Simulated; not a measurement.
Relaxing Ba2MgH6

Level of theory: DFT PBE, scalar-relativistic, plane waves, PAW. Cutoff 420 eV, Γ-centred k mesh, Gaussian smearing, no spin polarisation in the final step.

A relaxed cell is given with its space group left out.

```xyz
9
Lattice="5.7023 0.0000 0.0000 -2.8512 4.9384 0.0000 0.0000 0.0000 4.5281" Properties=species:S:1:pos:R:3 pbc="T T T"
Ba    2.8512    1.6461    1.2004
Ba    0.0000    3.2922    3.3277
Mg    0.0000    0.0000    0.0000
H     2.8512    3.2401    3.5078
H     4.2316    0.8491    3.5078
H     1.4707    0.8491    3.5078
H     0.0000    1.6983    1.0204
H    -1.3804    4.0892    1.0204
H     1.3804    4.0892    1.0204
```

Energies over the elements count from the elements' standard structures at the same level (H₂ as a molecule), with no empirical corrections.

Question: What space group does it have?

Answer: P-3m1 (No. 164). Conventional cell: a = 5.702 Å, c = 4.528 Å. Ba is coordinated by 12 H at 2.73–2.86 Å; Mg is coordinated by 6 H at 1.98 Å; H has 1 Mg at 1.98 Å.

Question: What is its formation energy per atom?

Answer: -0.456 eV/atom.

Question: Is it a metal?

Answer: No, the gap on the 6×6×6 mesh is 2.92 eV.

The final run used a 6×6×6 mesh on its 9-atom cell and 0.02 eV smearing.

Cost: 2 runs of about 0.83 core-minutes in all, on Intel Xeon Processor @ 2.70GHz (shared hosts).